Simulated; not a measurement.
InPd: the effect of functional

The system is InPd.

```
In Pd
1.0
     3.29355    0.00000    0.00000
     0.00000    3.29355    0.00000
     0.00000    0.00000    3.29355
In Pd
1 1
Cartesian
  0.0000 0.0000 0.0000
  1.6468 1.6468 1.6468
```

The cell comes from a database or a generator and needn't be the stable form of this composition.

The cell isn't the ideal one: volume scaled by 1.02.

Alike in all runs:

```yaml
Program: an electronic-structure code
Task: single point
Potentials_or_basis: all-electron LAPW, scalar-relativistic
Cutoff: 247 eV (chosen from the basis error)
Basis_error_allowed: 0.001 eV/atom
k_mesh: 8 × 8 × 8
Occupations: fermi-dirac, width 0.05 eV
Spin: no spin polarisation
```

Q: One run gave: pressure -3.0 GPa. Which functional did it use?
A. LDA
B. r2SCAN
C. PBEsol

A: B.

```csv
functional,pressure (GPa)
LDA,-9.1
PBEsol,-5.3
r2SCAN,-3.0
```

Runs at the PBE level aren't shown here.

Wall times with 2 atoms in the input: PBEsol single point, 19 s; LDA single point, 20 s; r2SCAN single point, 26 s. They ran on one thread of Arm Neoverse N1. The times give a sense of scale, and aren't a controlled comparison. The hosts were shared with other jobs. The program was a development build.
